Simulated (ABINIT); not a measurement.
The system is SrMoO3.

```
Mo Sr O
1.0
     4.08058    0.00000    0.00000
     0.00000    4.08058    0.00000
     0.00000    0.00000    4.08058
Mo Sr O
1 1 3
Direct
  0.00000 0.00000 0.00000
  0.50000 0.50000 0.50000
  0.00000 0.00000 0.50000
  0.00000 0.50000 0.00000
  0.50000 0.00000 0.00000
```

The cell is a database's computed one.

Program: ABINIT 10.8.3 (patched build). Alike in all runs: no spin polarisation; cell as given; smearing fermi-dirac 0.05 eV.

**Question.** Order these runs on this cell by their pressure, lowest first.
A. level LDA; potentials or basis JTH PAW LDA v2.0; k mesh 9 × 9 × 9; cutoff (eV) 626; fine-grid cutoff 1224.51 eV; mesh quality not flagged
B. level HCTH407; potentials or basis JTH PAW PBE v2.0; k mesh 7 × 7 × 7; cutoff (eV) 626; fine-grid cutoff 1224.51 eV; mesh quality not flagged
C. level rPW86PBE; potentials or basis JTH PAW PBE v2.0; k mesh 7 × 7 × 7; cutoff (eV) 626; fine-grid cutoff 1224.51 eV; mesh quality not flagged
D. level AM05; potentials or basis JTH PAW PBE v2.0; k mesh 7 × 7 × 7; cutoff (eV) 626; fine-grid cutoff 1224.51 eV; mesh quality not flagged
E. level r2SCAN; potentials or basis JTH PAW PBE v2.0; k mesh 3 × 3 × 3; cutoff (eV) 762; fine-grid cutoff 1360.57 eV; mesh quality coarse

**Answer.** A (-20.6 GPa), D (-15.1 GPa), E (-12.0 GPa), B (-8.6 GPa), C (-5.1 GPa).

Caveats: some runs use coarse meshes; the PAW data sets were made with another functional, which shifts forces and pressure a little (some runs); so large a pressure means that the cell lies far from this level's equilibrium, or that cutoff or potentials fall short (some runs); the potentials were made for another functional, which shifts forces and pressure (some runs).

Runs at the PBE level aren't shown here.

Wall times with 5 atoms in the input: r2SCAN single point, 63 s; LDA single point, 96 s; rPW86PBE band structure, 2.5 min; HCTH407 band structure, 2.5 min; AM05 band structure, 3.1 min. They ran on one thread of Arm Neoverse V1. Launch command: `abinit run.abi > log 2>&1`. Each time covers all that its run computed. The hosts were shared, so the times are rough.
